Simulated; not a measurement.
Crystal: Te2Au.

```xyz
3
Lattice="3.5974 -2.2073 0.0000 3.5974 2.2073 0.0000 -0.0034 0.0000 5.0703" Properties=species:S:1:pos:R:3 pbc="T T T"
Au    0.0000    0.0000    0.0000
Te    2.2326    0.0000    3.6084
Te    4.9587    0.0000    1.4619
```

* Program: an electronic-structure code
* Task: single point
* Functional: PBEsol
* Potentials or basis: built-in PAW
* Cutoff: 420 eV (not typed: the program's choice for these potentials)
* k mesh: 7 × 7 × 5
* Occupations: fermi-dirac, width 0.05 eV
* Spin: no spin polarisation

On this cell: pressure -2.4 GPa; largest force 0.131 eV/Å; band gap on the k mesh none (metal or under the smearing width).

The same run follows on a disturbed copy (atoms moved at random, drawn with an rms of 0.05 Å):

```
Au Te
1.0
     3.59735   -2.20730    0.00000
     3.59735    2.20730    0.00000
    -0.00336    0.00000    5.07030
Au Te
1 2
Direct
  0.00752 0.00842 0.00588
  0.30793 0.31221 0.71215
  0.68630 0.69557 0.28575
```

Task: What changes?

Result: The energy (extrapolated to zero smearing) moves by +4.4 meV/atom; pressure -2.1 GPa; largest force 0.361 eV/Å; band gap on the k mesh none (metal or under the smearing width).

Forces in eV/Å, atoms in the order of the input:
```
Au  -0.349  0.043  0.001
Te   0.330 -0.015 -0.146
Te   0.019 -0.028  0.145
```

Stress tensor (GPa, compression positive):
```
-0.30  0.03 -1.18
 0.03 -4.23 -0.05
-1.18 -0.05 -1.65
```

Caveats: the PAW data sets come from PBE, with cores solved anew for the run's functional, which leaves a small shift of forces and pressure.

Time and hardware: of two timed runs behind this (PBEsol single point; inputs of 3 atoms), the shorter took 4.3 s of wall time and the longer 11 s, on 2 threads of AMD EPYC 7R13 (Zen 3). Launch command: `dft run input.yaml --threads 2 --pin off --max-ram 5632MiB --backend cpu --events-out ev --progress --plain --runs-dir out`. The hosts were shared, and the program was a development build.
